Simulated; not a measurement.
The system is TiSe2.

```
CELL_PARAMETERS angstrom
3.53600 0.00000 0.00000
-1.76800 3.06227 0.00000
0.00000 0.00000 6.00400
ATOMIC_POSITIONS crystal
Se 0.66667 0.33333 0.74480
Se 0.33333 0.66667 0.25520
Ti 0.00000 0.00000 0.00000
```

| Quantity | Value |
| --- | --- |
| Program | unnamed code |
| Task | relaxation of cell and atoms |
| Functional | PBEsol |
| Potentials or basis | all-electron LAPW, scalar-relativistic |
| Basis error allowed | 0.002 eV/atom |
| k mesh | 9 × 9 × 5 |
| Occupations | fermi-dirac, width 0.05 eV |
| Spin | no spin polarisation |

At the start: volume 21.67 Å³/atom.

Task: Where does the relaxation end?

Result: Over 6 steps the energy falls by 6.6 meV/atom and the volume is 20.70 Å³/atom (-4.5 %); space group P-3m1 (No. 164, to 0.05 Å).

The path:
| step | energy change (eV) | largest force (eV/Å) | volume (Å³) |
| --- | --- | --- | --- |
| 1 | 0.0000 | 0.0964 | 65.01 |
| 2 | -0.0044 | 0.1793 | 60.10 |
| 3 | -0.0195 | 0.0031 | 62.41 |
| 4 | -0.0198 | 0.0077 | 62.17 |
| 5 | -0.0199 | 0.0005 | 62.10 |
| 6 | -0.0199 | 0.0003 | 62.10 |

Final structure:
```cif
data_structure
_symmetry_space_group_name_H-M 'P 1'
_symmetry_Int_Tables_number 1
_cell_length_a 3.4770
_cell_length_b 3.4770
_cell_length_c 5.9318
_cell_angle_alpha 90.000
_cell_angle_beta 90.000
_cell_angle_gamma 120.000
_cell_volume 62.10
loop_
_atom_site_label
_atom_site_type_symbol
_atom_site_fract_x
_atom_site_fract_y
_atom_site_fract_z
_atom_site_occupancy
Se1 Se 0.66667 0.33333 0.73974 1
Se2 Se 0.33333 0.66667 0.26026 1
Ti1 Ti 0.00000 0.00000 0.00000 1
```

Caveat: this functional lacks dispersion, which binds the layers, so the pressure and a relaxed spacing across them are unreliable.

Timing: the PBEsol cell relaxation behind this (3 atoms in its input) took 62 s of wall time on 2 threads of Arm Neoverse V1, with a peak memory of 0.44 GiB. The command was `dft run input.yaml --threads 2 --pin off --max-ram 8192MiB --backend cpu --events-out ev --progress --plain --runs-dir out`. The host was shared, and the program was a development build.
